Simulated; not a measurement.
**HgF$_{2}$: moving Hg off its site**

HgF$_{2}$, Fm-3m, a = 5.540 Å (as given, not relaxed at this level: -5.0 GPa). The structure is a COD entry; whether it is the stable form wasn't checked. The program: LDA, PAW, 420 eV, Γ-centred 8×8×8 mesh on 3 atoms, Gaussian smearing 0.05 eV; no spin polarisation.

```
Hg F
1.0
     0.00000    2.77000    2.77000
     2.77000    0.00000    2.77000
     2.77000    2.77000    0.00000
Hg F
1 2
Direct
  0.00000 0.00000 0.00000
  0.25000 0.25000 0.25000
  0.75000 0.75000 0.75000
```

Atom 1 (Hg) moves by x along the unit vector (0.000, -0.707, -0.707), with its periodic images; all else is held. y is the free energy of the cell over the start, F the force along the path summed over the moved atoms. Symmetry makes y even in x.

```tsv
x (Å)	y (meV)	F (eV/Å)
-0.3000	?	?
-0.1500	42.6	0.59
0.0000	0.0	0.00
0.0375	2.6	-0.14
0.0750	10.3	-0.28
0.1125	23.5	-0.43
0.1875	68.3	-0.78
0.2250	101.4	-0.99
0.2625	142.8	-1.23
```

Problem. Fit y = c2 x² + c4 x⁴ to the energies of the other rows, give the force constant, and predict energy and force of the missing row.

Solution. Least squares on the rows shown. y = 1808.1 x² + 3838.1 x⁴. The force constant is 2 c2 = 3.62 eV/Å², for the cell as given, at -5.0 GPa (for all images moving together, not for a lone atom). The force −dy/dx at the missing row is 1.50 eV/Å (computed 1.50). At x = -0.3000 the fit asked for gives 193.8 meV. The run gave 193.8 meV, the same to the digits shown.

Spin–orbit coupling is left out, which can shift energies with elements as heavy as these.

Cost: 7 of the runs behind this (LDA single point; inputs of 3 atoms) needed 2 to 6.8 s of wall time each (median 6.7 s), on one thread of Arm Neoverse V1. Launch command: `dft run input.yaml --threads 1 --pin off --max-ram 2560MiB --backend cpu --events-out ev --progress --plain --runs-dir out`. The hosts were shared, so the times are rough. The program was a development build.
